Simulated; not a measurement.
Take a crystal in which Mn has been replaced by Zn on all its sites, with the cell rescaled by a rough guess (in some cases also distorted within its space group) and nothing relaxed:

```
Zn Cl
1.0
     1.73410    1.00118    5.64875
    -1.73410    1.00118    5.64875
     0.00000   -2.00237    5.64875
Zn Cl
1 2
Direct
  0.00000 0.00000 0.00000
  0.23247 0.23247 0.23247
  0.76753 0.76753 0.76753
```

Theory: DFT PBE+D3(BJ), scalar-relativistic, plane waves, PAW.

Plane waves to 420 eV, a k mesh through Γ of 9×9×9 on the computed 3-atom cell and Gaussian smearing (0.02 eV); no spin polarisation.

Question: What pressure does the cell carry?

Answer: The pressure is -3.5 GPa (positive in compression), so the cell would contract.

Question: Is it a metal on this mesh?

Answer: No: the gap is 2.51 eV, the least direct gap 2.68 eV.

An odd mesh misses points on the zone edge, so a gap read on it can be too wide.

Cost: 1 run of about 0.065 core-minutes, on Arm Neoverse V2 (shared hosts).